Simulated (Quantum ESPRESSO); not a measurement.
Crystal: CaH2O2 (Portlandite).

```
Ca O H
1.0
     3.58900    0.00000    0.00000
    -1.79450    3.10817    0.00000
     0.00000    0.00000    4.91100
Ca O H
1 2 2
Direct
  0.00000 0.00000 0.00000
  0.66667 0.33333 0.23410
  0.33333 0.66667 0.76590
  0.66667 0.33333 0.42850
  0.33333 0.66667 0.57150
```

Base run:

| Quantity | Value |
| --- | --- |
| Program | Quantum ESPRESSO 7.5 |
| Functional | AM05 |
| Potentials or basis | GBRV 1.5 PBE |
| Cutoff | 612 eV |
| Density cutoff | 4898 eV |
| k mesh | 6 × 6 × 4, shifted |
| Occupations | fermi-dirac, width 0.05 eV |
| Spin | no spin polarisation |

Its results: pressure 2.7 GPa; largest force 1.740 eV/Å; electronic dielectric tensor (diagonal) 2.75, 2.75, 2.52.

Task: After a change of settings the same cell gave: pressure 1.4 GPa; largest force 1.717 eV/Å; electronic dielectric tensor (diagonal) 2.78, 2.78, 2.54. Which change was it?
A. functional from AM05 to PBEsol; potentials or basis from GBRV 1.5 PBE to GBRV 1.5 PBEsol
B. functional from AM05 to LDA; potentials or basis from GBRV 1.5 PBE to GBRV 1.5 LDA
C. functional from AM05 to BLYP

Result: A.

Caveats: the potentials were made for another functional, which shifts forces and pressure (some runs); forces of over 1 eV/Å show positions far from the minimum, so gaps and moduli don't describe the material at rest (some runs).

Run times: 5 timed runs behind this (inputs of 5 atoms) took 5.1 to 6.1 min of wall time each (median 5.9 min), on one thread of Intel Xeon at 2.5 GHz (Skylake/Cascade Lake). The hosts were shared with other jobs.
